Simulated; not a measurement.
From input file to script: GaAs, space group P6_3mc.

```yaml
crystal:
  lattice:
    - [3.99359, 0.0, 0.0]
    - [-1.996795, 3.458551, 0.0]
    - [0.0, 0.0, 6.586109]
  atoms:
    - { symbol: Ga, position: [0.3333333333333333, 0.6666666666666666, 0.999984] }
    - { symbol: Ga, position: [0.6666666666666666, 0.3333333333333333, 0.499984] }
    - { symbol: As, position: [0.3333333333333333, 0.6666666666666666, 0.374016] }
    - { symbol: As, position: [0.6666666666666666, 0.3333333333333333, 0.874016] }
kpoints:
  mp_grid:
    grid: [6, 6, 4]
  band_path:
    path:
      - [0.0, 0.0, 0.0]
      - [0.5, 0.0, 0.0]
      - [0.33333, 0.33333, 0.0]
      - [0.0, 0.0, 0.0]
      - [0.0, 0.0, 0.5]
      - [0.5, 0.0, 0.5]
      - [0.33333, 0.33333, 0.5]
    npoints: 8
hamiltonian:
  xc: pbe
  pseudopotentials:
    kind: paw
scf:
  n_extra_bands: 8
  occupations:
    method: fixed
output:
  write_density: true
  write_potential: true
  volumetric_format: npy
  elf: true
```

`gaas_bands.py`
```python
from pathlib import Path

import dft as az
import matplotlib.pyplot as plt
import numpy as np


def main() -> None:
    crystal = (
        az.Lattice.of((3.99359, 0.0, 0.0), (-1.996795, 3.458551, 0.0), (0.0, 0.0, 6.586109))
        .atom("Ga", (1 / 3, 2 / 3, 0.999984))
        .atom("Ga", (2 / 3, 1 / 3, 0.499984))
        .atom("As", (1 / 3, 2 / 3, 0.374016))
        .atom("As", (2 / 3, 1 / 3, 0.874016))
    )

    path = [
        ("G", (0.0, 0.0, 0.0)),
        ("M", (0.5, 0.0, 0.0)),
        ("K", (0.33333, 0.33333, 0.0)),
        ("G", (0.0, 0.0, 0.0)),
        ("A", (0.0, 0.0, 0.5)),
        ("L", (0.5, 0.0, 0.5)),
        ("H", (0.33333, 0.33333, 0.5)),
    ]
    job = (
        crystal.calculation()
        .functional("pbe")
        .pseudopotentials("paw")
        .kpoints(mesh=(6, 6, 4))
        .occupations("fixed")
        .band_structure([point for _, point in path], intervals=8)
        .scf(extra_bands=8)
        .density()
        .potential()
        .electron_localization_function()
        .output_files(volumetric_format="npy")
    )
    res = job.run(threads=1, pin="off")
    data = res.report

    n_atoms = len(data["lattice"]["sites"])
    print("F =", round(data["free_energy_ev"], 4), "eV for", n_atoms, "atoms")
    print("E(sigma -> 0) =", round(data["energy_sigma0_ev"], 4), "eV, TS =", round(data["entropy_ts_ev"], 5), "eV")
    print("closed by", data["closed_by"], "after", data["n_iterations"], "iterations")

    folder = Path(res.write_results("fields"))
    print("densities in e/A^3, potentials in eV, ELF without unit")
    for name in sorted(p.name for p in folder.glob("*.npy")):
        field = np.load(folder / name)
        print(f"{name:16s} {str(field.shape):16s} min {field.min():10.4f}  mean {field.mean():10.4f}  max {field.max():10.4f}")

    bands = res.band_structure()
    fermi = bands.fermi_energy_ev
    print(f"zero of the bands: {fermi:.3f} eV, the Fermi level found on the SCF mesh")
    reciprocal = 2 * np.pi * np.linalg.inv(res.lattice.cell_ang).T
    steps = np.linalg.norm(np.diff(bands.kpoints_frac @ reciprocal, axis=0), axis=1)
    distance = np.concatenate([[0], np.cumsum(steps)])
    fig, ax = plt.subplots(figsize=(5, 4))
    for channel, colour in zip(bands.channels, ("C0", "C3")):
        ax.plot(distance, channel.eigenvalues_ev - fermi, colour, lw=1)
    ax.set_xticks(distance[::8], [label for label, _ in path])
    ax.set(ylim=(-8, 8), ylabel="E - E_F (eV)", xlim=(0, distance[-1]))
    ax.grid(axis="x")
    fig.savefig("bands.png", dpi=100)
    first = bands.channels[0].eigenvalues_ev - fermi
    near = np.argsort(np.abs(first.mean(axis=0)))[:4]
    for band in sorted(near):
        print(f"band {band + 1}: {first[:, band].min():.3f} to {first[:, band].max():.3f} eV")


if __name__ == "__main__":
    main()
```

```console
$ python gaas_bands.py
DeckWarning: basis.ecutwfc = 420 eV, auto-derived from the records' recommended cutoffs: set by Ga (normal level)
F = -17279.6174 eV for 4 atoms
E(sigma -> 0) = -17279.6174 eV, TS = 0.0 eV
closed by deck_thresholds after 7 iterations
densities in e/A^3, potentials in eV, ELF without unit
elf.npy          (27, 27, 45)     min     0.0071  mean     0.3152  max     0.9999
rho.npy          (27, 27, 45)     min     0.0107  mean     0.6156  max    52.5378
v_es.npy         (27, 27, 45)     min   -15.0896  mean     6.2105  max    41.5497
v_tot.npy        (27, 27, 45)     min   -36.2056  mean    -3.0365  max    20.5180
zero of the bands: 8.193 eV, the Fermi level found on the SCF mesh
band 27: -3.061 to 0.000 eV
band 28: -2.822 to 0.000 eV
band 29: 0.468 to 3.079 eV
band 30: 0.707 to 4.707 eV
```
(Warnings from the package without file and line.)

What to keep in mind:
- Total energies depend on the potentials; only differences at equal settings carry meaning. A total without «per atom» is that of the cell as typed.
- The computed bands are complete only to about 5.7 eV above the Fermi level.
- With fixed filling the reported Fermi level is the top filled level among the k-points of the SCF.
- Densities and potentials on the grid are those of the valence electrons, and inside the cores they hang on the potentials used.
- This cell is a computed structure, which may not be the phase found in nature.
- Levels are Kohn-Sham eigenvalues on this mesh, without spin-orbit coupling.
- Timing: 9 s on 1 thread of Intel(R) Xeon(R) Processor @ 2.30GHz, with other jobs on the host, peak memory 0.6 GiB.

(Lines on the test bed's own set-up are left out of the output.)
